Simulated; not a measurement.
Na2S:

```
S Na
1.0
     0.00000    3.27350    3.27350
     3.27350    0.00000    3.27350
     3.27350    3.27350    0.00000
S Na
1 2
Direct
  0.00000 0.00000 0.00000
  0.75000 0.75000 0.75000
  0.25000 0.25000 0.25000
```

Base run:

| Quantity | Value |
| --- | --- |
| Program | unnamed code |
| Functional | LDA |
| Potentials or basis | all-electron LAPW, scalar-relativistic |
| Cutoff | 144 eV (chosen from the basis error) |
| Basis error allowed | 0.002 eV/atom |
| k mesh | 7 × 7 × 7 |
| Occupations | fermi-dirac, width 0.05 eV |
| Spin | no spin polarisation |

Its results: band gap on the k mesh 2.24 eV, direct; pressure -2.1 GPa.

Problem. The run is repeated on the same cell with these changes: functional from LDA to r2SCAN. What comes out?

Solution. Band gap on the k mesh 3.03 eV, direct; pressure -0.5 GPa.

r2SCAN gives the wider gap, since meta-GGAs in the generalised Kohn-Sham scheme recover part of the derivative discontinuity.

Wall-clock times with 3 atoms in the input: LDA band structure, 3.2 s; r2SCAN band structure, 4.3 s. They ran on 2 threads of Arm Neoverse V2. The times give a sense of scale, and aren't a controlled comparison. The hosts were shared, so the times are rough. The program was a development build.
